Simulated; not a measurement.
**PbF2 (Fluorocronite): the effect of functional**

The system is PbF2 (Fluorocronite).

```
CELL_PARAMETERS angstrom
0.00000 3.00266 3.00266
3.00266 0.00000 3.00266
3.00266 3.00266 0.00000
ATOMIC_POSITIONS crystal
Pb 0.00000 0.00000 0.00000
F 0.75000 0.75000 0.75000
F 0.25000 0.25000 0.25000
```

The cell isn't the ideal one: volume scaled by 1.04.

Alike in all runs:

```yaml
Program: an electronic-structure code
Task: single point
Potentials_or_basis: all-electron LAPW, scalar-relativistic
Cutoff: 233 eV (chosen from the basis error)
Basis_error_allowed: 0.002 eV/atom
k_mesh: 8 × 8 × 8
Occupations: fermi-dirac, width 0.05 eV
Spin: no spin polarisation
```

| functional | gap on the mesh (eV) | pressure (GPa) |
| --- | --- | --- |
| LDA | 4.25 | -6.8 |
| PBEsol | 4.31 | -3.6 |
| r2SCAN | ? | ? |

Q: What does the run with functional r2SCAN give?

A: gap on the mesh 4.94 eV; pressure -3.0 GPa.

Caveats: spin-orbit coupling is left out, which as a rule narrows the gap of such compounds by several tenths of an eV.

A k mesh can miss the band edges.

Wall-clock times with 3 atoms in the input: LDA single point, 3.5 s; PBEsol single point, 3.8 s; r2SCAN single point, 4.7 s. They ran on 2 threads of Intel Xeon Platinum 8488C (Sapphire Rapids). This isn't a like-for-like benchmark. The hosts were shared, so the times are rough. The program was a development build.
